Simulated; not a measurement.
**LiGaS$_{2}$, a database entry at a rescaled volume**

```xyz
16
Lattice="6.5609 0.0000 0.0000 0.0000 7.9204 0.0000 0.0000 0.0000 6.2629" Properties=species:S:1:pos:R:3 pbc="T T T"
Ga    0.4820    6.9225    3.9006
Ga    6.0789    0.9978    0.7692
Ga    2.7984    2.9624    0.7692
Ga    3.7625    4.9580    3.9006
Li    2.7359    6.9462    0.7265
Li    3.8250    0.9742    3.8580
Li    0.5446    2.9860    3.8580
Li    6.0163    4.9344    0.7265
S     0.4343    6.9984    6.1965
S     6.1266    0.9219    3.0651
S     2.8461    3.0382    3.0651
S     3.7148    4.8821    6.1965
S     5.9415    5.0429    3.1816
S     0.6193    2.8775    0.0501
S     3.8998    1.0827    0.0501
S     2.6611    6.8376    3.1816
```

Level: r2SCAN, no spin polarisation; 500 eV; 4×4×4 Γ-centred mesh; methfessel-paxton occupations (width 0.0644 eV); the program, fixed geometry.

Problem. Metal or insulator? Give the gap.

Solution. The gap is 3.57 eV, direct at the points sampled. A semilocal functional usually gives too small a gap.

Problem. Describe some of the short contacts.

Solution. Ga–S at 2.29 Å: least valence density 0.57 e/Å³ and ELF 0.49 there. Li–S at 2.42 Å: least valence density 0.13 e/Å³ and ELF 0.03 there, a closed-shell (ionic or weak) contact. These are pseudo-fields; inside the PAW spheres they differ from the all-electron ones.

Problem. Where is the largest force?

Solution. The largest is on S11 (and as large on other atoms): 0.11 eV/Å, components (0.00, 0.10, -0.05). It makes 55° with the line to a nearest neighbour, Ga4 at 2.29 Å.

Problem. What does the stress say?

Solution. The pressure is -0.9 GPa (compression positive), so with the atoms held at these fractions the cell would first shrink.

Origin: a database entry at a rescaled volume.

Cost: the run behind this (16 atoms in its input) needed 3.6 min of wall time on one thread (processor not recorded). The program was a development build.
